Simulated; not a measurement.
Input for the program (plane-wave DFT, PAW):

```yaml
crystal:
  lattice:
    - [4.9165578074, 0.0, 0.0]
    - [-2.4582789037, 4.2578639604, 0.0]
    - [0.0, 0.0, 5.4316252501]
  atoms:
    - { symbol: Si, position: [0.0, 0.46879823, 0.33333333] }
    - { symbol: Si, position: [0.53120177, 0.53120177, 0.0] }
    - { symbol: Si, position: [0.46879823, 0.0, 0.66666667] }
    - { symbol: O, position: [0.14453836, 0.73143979, 0.5478196] }
    - { symbol: O, position: [0.58690143, 0.85546164, 0.88115293] }
    - { symbol: O, position: [0.26856021, 0.41309857, 0.21448627] }
    - { symbol: O, position: [0.41309857, 0.26856021, 0.78551373] }
    - { symbol: O, position: [0.85546164, 0.58690143, 0.11884707] }
    - { symbol: O, position: [0.73143979, 0.14453836, 0.4521804] }
basis:
  ecutwfc: 420
kpoints:
  mp_grid: { grid: [6, 6, 4] }
hamiltonian:
  xc: pbe
scf:
  occupations: { method: gaussian, width: 0.02 }
output:
  forces: true
  stress: true
  eigenvalues: true
relax:
  adjacent_minimum: "off"
  f_tol: 0.01
  max_steps: 40
```

Launched with
```bash
dft run input.yaml --threads 2 --pin off --max-ram 5120MiB --backend cpu --events-out ev --progress --plain --runs-dir out
```

Level of theory: DFT PBE, scalar-relativistic, plane waves, PAW.

From the run's log, abridged:

```
Warning: output.stress: scf.convergence.dr2_threshold = 1e-7 eV (the SCF's general default) is looser than the 9e-10 eV advised for a printed stress (1e-10 eV for each atom of the cell: 9). ...
Pseudopotentials: kind: paw
Pseudopotential: Si, paw, valence charge 4, recommended cutoff 420 eV (normal)
Pseudopotential: O, paw, valence charge 6, recommended cutoff 420 eV (normal)
Functional definition: PBE
Crystal: 9 atoms, lattice volume = 113.706 Å³
Basis set: ecut = 420 eV, 2209 PW (Γ), exchange–correlation on 72×72×80 points (8 copies of the dense FFT grid, shifted against one another)
Bands: 33, of which v1, the nominal top of the filled ones, is band 24 counted from 1 (23 counted from 0)
Symmetry: 6 space group operations
Space group: P3221 (ITA 154), of the structure as read, at distance tolerance 4.8e-5 Å
k-points: 24 of 144 (time reversal used)
Initial density: superposition of atomic densities (neutral atoms: chi_scale 0, normalization atom), corrected by the library's trained network
Initial wavefunctions: pseudopotential atomic-orbital guess
Functional: x = pbe(κ = 0.804, μ = 0.21951497), c = pbe(β = 0.06672455)
SCF iter   1: F=—  HF=-5322.148206 eV  |F-HF|=—  |Δ(HF+E_count)|=         —  Δρ=1.27e-3  dr2=9.01e-4  ethr=1.77e-3  ⟨swp⟩=7.2  Hψ=4166  notcnv=0  defer=4
SCF iter   2: F=—  HF=-5322.151477 eV  |F-HF|=—  |Δ(HF+E_count)|=   3.27e-3  Δρ=5.77e-4  dr2=1.36e-4  ethr=1.88e-6  ⟨swp⟩=3.4  Hψ=2078  notcnv=0  defer=60
SCF iter   3: F=—  HF=-5322.151991 eV  |F-HF|=—  |Δ(HF+E_count)|=   5.14e-4  Δρ=1.69e-4  dr2=1.48e-5  ethr=2.84e-7  ⟨swp⟩=2.0  Hψ=1154  notcnv=0  defer=60
SCF iter   4: F=-5322.152043 eV  HF=-5322.152042 eV  |F-HF|=1.53e-6  |Δ(HF+E_count)|=   5.09e-5  Δρ=4.12e-5  dr2=1.86e-6  ethr=3.08e-8  ⟨swp⟩=2.0  Hψ=1200  notcnv=0  defer=60
SCF iter   5: F=-5322.152044 eV  HF=-5322.152044 eV  |F-HF|=3.41e-7  |Δ(HF+E_count)|=   1.81e-6  Δρ=2.07e-5  dr2=3.41e-7  ethr=3.88e-9  ⟨swp⟩=2.0  Hψ=1164  notcnv=0  defer=60
SCF iter   6: F=-5322.152044 eV  HF=-5322.152044 eV  |F-HF|=1.89e-8  |Δ(HF+E_count)|=   4.39e-7  Δρ=2.55e-6  dr2=9.09e-9  ethr=7.11e-10  ⟨swp⟩=8.9  Hψ=3355  notcnv=0
SCF 1 converged in 6 iterations: F = -5322.152044 eV  dr2 = 9.09e-9
relax step   1: F+E_penalty+E_count = -5322.15204424 eV  Δ(F+E_penalty+E_count) = +0.000e0 eV  max|allowed force component| = 2.444e-1 eV/Å  Δτ_max = 0.0000 Å  (6 SCF iters, dr2 threshold 2.50e-6 eV, accepted)
Initial density: handed on by an earlier stage of this run
Initial wavefunctions: those handed on with the density
SCF iter   1: F=—  HF=-5322.161686 eV  |F-HF|=—  |Δ(HF+E_count)|=         —  Δρ=1.19e-3  dr2=1.17e-3  ethr=2.24e-6  ⟨swp⟩=2.0  Hψ=2619  notcnv=0  defer=63
SCF iter   2: F=—  HF=-5322.161306 eV  |F-HF|=—  |Δ(HF+E_count)|=   3.80e-4  Δρ=5.36e-4  dr2=2.61e-4  ethr=2.24e-6  ⟨swp⟩=2.8  Hψ=1379  notcnv=0  defer=63
SCF iter   3: F=—  HF=-5322.161225 eV  |F-HF|=—  |Δ(HF+E_count)|=   8.04e-5  Δρ=1.69e-4  dr2=2.16e-5  ethr=5.44e-7  ⟨swp⟩=2.0  Hψ=1149  notcnv=0  defer=63
SCF iter   4: F=-5322.161221 eV  HF=-5322.161221 eV  |F-HF|=5.18e-7  |Δ(HF+E_count)|=   4.26e-6  Δρ=4.17e-5  dr2=1.21e-6  ethr=7.78e-9  ⟨swp⟩=11.4  Hψ=4083  notcnv=0
SCF 2 converged in 4 iterations: F = -5322.161221 eV  dr2 = 1.21e-6
relax step   2: F+E_penalty+E_count = -5322.16122144 eV  Δ(F+E_penalty+E_count) = -9.177e-3 eV  max|allowed force component| = 1.939e-1 eV/Å  Δτ_max = 0.0067 Å  (4 SCF iters, dr2 threshold 3.73e-6 eV, accepted)
SCF iter   1: F=—  HF=-5322.189917 eV  |F-HF|=—  |Δ(HF+E_count)|=         —  Δρ=5.59e-3  dr2=2.56e-2  ethr=5.38e-4  ⟨swp⟩=4.3  Hψ=2339  notcnv=0  defer=71
SCF iter   2: F=—  HF=-5322.182020 eV  |F-HF|=—  |Δ(HF+E_count)|=   7.90e-3  Δρ=2.54e-3  dr2=5.95e-3  ethr=5.33e-5  ⟨swp⟩=3.3  Hψ=1563  notcnv=0  defer=71
SCF iter   3: F=—  HF=-5322.180140 eV  |F-HF|=—  |Δ(HF+E_count)|=   1.88e-3  Δρ=8.22e-4  dr2=5.00e-4  ethr=1.24e-5  ⟨swp⟩=2.0  Hψ=1298  notcnv=0  defer=71
SCF iter   4: F=—  HF=-5322.180017 eV  |F-HF|=—  |Δ(HF+E_count)|=   1.23e-4  Δρ=2.10e-4  dr2=2.90e-5  ethr=1.04e-6  ⟨swp⟩=2.0  Hψ=1153  notcnv=0  defer=71
SCF iter   5: F=-5322.180031 eV  HF=-5322.180030 eV  |F-HF|=1.20e-6  |Δ(HF+E_count)|=   1.28e-5  Δρ=2.71e-5  dr2=7.54e-7  ethr=4.90e-9  ⟨swp⟩=11.7  Hψ=4375  notcnv=0
SCF 3 converged in 5 iterations: F = -5322.180031 eV  dr2 = 7.54e-7
relax step   3: F+E_penalty+E_count = -5322.18003121 eV  Δ(F+E_penalty+E_count) = -1.881e-2 eV  max|allowed force component| = 4.356e-2 eV/Å  Δτ_max = 0.0319 Å  (5 SCF iters, dr2 threshold 2.35e-6 eV, accepted)
SCF iter   1: F=—  HF=-5322.181232 eV  |F-HF|=—  |Δ(HF+E_count)|=         —  Δρ=9.47e-4  dr2=8.94e-4  ethr=2.22e-5  ⟨swp⟩=3.1  Hψ=2188  notcnv=0  defer=67
SCF iter   2: F=—  HF=-5322.180957 eV  |F-HF|=—  |Δ(HF+E_count)|=   2.75e-4  Δρ=4.69e-4  dr2=2.33e-4  ethr=1.86e-6  ⟨swp⟩=1.3  Hψ=1110  notcnv=0  defer=67
SCF iter   3: F=—  HF=-5322.180871 eV  |F-HF|=—  |Δ(HF+E_count)|=   8.57e-5  Δρ=7.09e-5  dr2=3.70e-6  ethr=4.85e-7  ⟨swp⟩=2.0  Hψ=1157  notcnv=0  defer=67
SCF iter   4: F=—  HF=-5322.180856 eV  |F-HF|=—  |Δ(HF+E_count)|=   1.54e-5  Δρ=3.48e-5  dr2=1.06e-6  ethr=7.70e-9  ⟨swp⟩=2.0  Hψ=1298  notcnv=0  defer=67
SCF iter   5: F=-5322.180856 eV  HF=-5322.180856 eV  |F-HF|=2.97e-8  |Δ(HF+E_count)|=   9.68e-8  Δρ=6.93e-6  dr2=5.34e-8  ethr=2.47e-10  ⟨swp⟩=9.5  Hψ=4161  notcnv=0
SCF 4 converged in 5 iterations: F = -5322.180856 eV  dr2 = 5.34e-8
relax step   4: F+E_penalty+E_count = -5322.18085603 eV  Δ(F+E_penalty+E_count) = -8.248e-4 eV  max|allowed force component| = 2.817e-2 eV/Å  Δτ_max = 0.0066 Å  (5 SCF iters, dr2 threshold 1.19e-7 eV, accepted)
SCF iter   1: F=—  HF=-5322.181012 eV  |F-HF|=—  |Δ(HF+E_count)|=         —  Δρ=4.17e-4  dr2=1.49e-4  ethr=2.32e-6  ⟨swp⟩=2.2  Hψ=1906  notcnv=0  defer=67
SCF iter   2: F=—  HF=-5322.180974 eV  |F-HF|=—  |Δ(HF+E_count)|=   3.81e-5  Δρ=2.16e-4  dr2=4.06e-5  ethr=3.11e-7  ⟨swp⟩=1.0  Hψ=984  notcnv=0  defer=67
SCF iter   3: F=—  HF=-5322.180950 eV  |F-HF|=—  |Δ(HF+E_count)|=   2.40e-5  Δρ=2.74e-5  dr2=5.16e-7  ethr=8.45e-8  ⟨swp⟩=2.0  Hψ=1157  notcnv=0  defer=67
SCF iter   4: F=—  HF=-5322.180950 eV  |F-HF|=—  |Δ(HF+E_count)|=   1.35e-7  Δρ=1.58e-5  dr2=2.04e-7  ethr=2.08e-10  ⟨swp⟩=10.4  Hψ=4055  notcnv=0
SCF iter   5: F=-5322.180950 eV  HF=-5322.180950 eV  |F-HF|=4.99e-9  |Δ(HF+E_count)|=   3.20e-8  Δρ=3.36e-6  dr2=1.49e-8  ethr=2.08e-10  ⟨swp⟩=4.0  Hψ=2591  notcnv=0
SCF 5 converged in 5 iterations: F = -5322.180950 eV  dr2 = 1.49e-8
relax step   5: F+E_penalty+E_count = -5322.18094967 eV  Δ(F+E_penalty+E_count) = -9.365e-5 eV  max|allowed force component| = 4.219e-3 eV/Å  Δτ_max = 0.0021 Å  (5 SCF iters, accepted)
SCF converged after 5 iterations
Free energy (F): -5322.180950 eV
Harris-Foulkes:  -5322.180950 eV  (|F-HF|=4.99e-9)
Internal energy: -5322.180950 eV  (E = F + TS)
E sigma→0 (E₀):  -5322.180950 eV
Fermi energy:    5.420718 eV
--- Per-component energies (eV) ---
  E_band       = -203.409864
  E_kinetic    = 1205.820627
  E_local      = -2916.020694  (includes V_loc(G=0)·N_el)
  E_nonlocal   = 359.956654
  E_hartree    = 1043.550164
  E_xc         = -612.549950
  E_vxc        = -710.989561  (∫ρ·V_xc dr)
  E_paw        = -2493.286788  (= ΣΔE_a)
  E_vpaw       = -229.295268  (= ΣTr[D̂ρ^β])
  E_aug_tail   = 0.015553  (compensation charges beyond the density's cutoff)
  E_ewald      = -1909.666516
  E_smearing   =  0.000000  (= −TS)
--- Forces (eV/Å), atoms counted from 1 ---
  atom   1  Si     0.00011314    -0.00019597     0.00000000
  atom   2  Si     0.00011314     0.00019597     0.00000000
  atom   3  Si    -0.00022629     0.00000000     0.00000000
  atom   4  O      0.00026818     0.00421939     0.00319914
  atom   5  O      0.00352001    -0.00234195     0.00319914
  atom   6  O     -0.00378819    -0.00187744     0.00319914
  atom   7  O      0.00026818    -0.00421939    -0.00319914
  atom   8  O     -0.00378819     0.00187744    -0.00319914
  atom   9  O      0.00352001     0.00234195    -0.00319914
--- Stress (GPa, compression-positive) ---
        2.122082       0.000000       0.000000
        0.000000       2.122082       0.000000
        0.000000       0.000000       1.993049
  P = ⅓ Tr σ = 2.0791 GPa (20.791 kbar)
--- Band table (eV; the first three rows and the last of 24) ---
  k-point 0: bands = ["-16.7892", "-15.2937", "-15.2937", "-14.6433", "-14.6433", "-14.6378", "-5.5879", "-5.5879", "-2.8204", "-2.7852", "-2.5881", "-2.5881", "-0.3649", "-0.3649", "-0.1066", "0.1252", "1.1143", "1.1143", "1.1438", "1.4877", "1.4877", "1.7195", "2.2260", "2.2260", "8.3375", "11.7002", "11.7002", "12.2602", "12.2602", "13.4462", "13.9931", "14.6751", "14.8123"]
  k-point 1: bands = ["-16.6690", "-15.8345", "-14.8579", "-14.6503", "-14.6409", "-14.6303", "-6.3563", "-4.5764", "-3.0470", "-2.8674", "-2.8436", "-2.2240", "-0.4495", "-0.1291", "-0.0409", "0.3173", "0.8330", "0.9837", "1.0683", "1.1023", "1.4135", "1.8818", "2.3120", "2.3939", "8.9416", "11.5399", "11.6106", "11.7386", "12.7114", "13.1582", "13.6545", "14.3829", "14.4559"]
  k-point 2: bands = ["-16.3294", "-16.3294", "-14.6872", "-14.6475", "-14.6475", "-14.6235", "-6.6445", "-3.6357", "-3.6357", "-2.9573", "-2.9573", "-2.0262", "-0.1610", "-0.1610", "-0.0672", "0.5562", "0.5562", "0.7783", "0.7783", "1.0939", "1.2877", "2.2300", "2.2300", "2.4314", "10.3011", "10.3011", "11.5451", "12.0928", "12.0928", "13.1797", "13.9769", "13.9906", "13.9906"]
  k-point 23: bands = ["-16.2020", "-15.5866", "-15.5866", "-14.7477", "-14.7028", "-14.7028", "-5.0530", "-5.0530", "-3.9315", "-2.4921", "-2.4921", "-2.3545", "-0.7047", "-0.2374", "-0.2374", "0.6199", "0.6199", "0.6662", "1.5223", "1.5931", "1.5931", "1.7734", "1.9593", "1.9593", "11.1879", "12.1115", "12.1115", "12.4486", "12.4486", "12.6607", "13.4124", "13.4124", "14.0970"]
--- Relaxed structure (5 steps of the walk, 5 accepted, 0 SCFs on fresh bases) ---
  F+E_penalty+E_count = -5322.18094967 eV   max|allowed force component| = 4.219e-3 eV/Å
  atoms:
    - { symbol: Si, position: [0.0, 0.46659283, 0.33333333] }
    - { symbol: Si, position: [0.53340716, 0.53340716, 0.0] }
    - { symbol: Si, position: [0.46659283, 0.0, 0.66666666] }
    - { symbol: O, position: [0.13715841, 0.72676464, 0.55277414] }
    - { symbol: O, position: [0.58960622, 0.86284158, 0.88610748] }
    - { symbol: O, position: [0.27323535, 0.41039377, 0.21944081] }
    - { symbol: O, position: [0.41039377, 0.27323535, 0.78055918] }
    - { symbol: O, position: [0.86284158, 0.58960622, 0.11389251] }
    - { symbol: O, position: [0.72676464, 0.13715841, 0.44722585] }
```

The relaxation met its thresholds.

The run took 23 s on 2 threads of Arm Neoverse V2, with other jobs on the host, peak memory 0.36 GiB.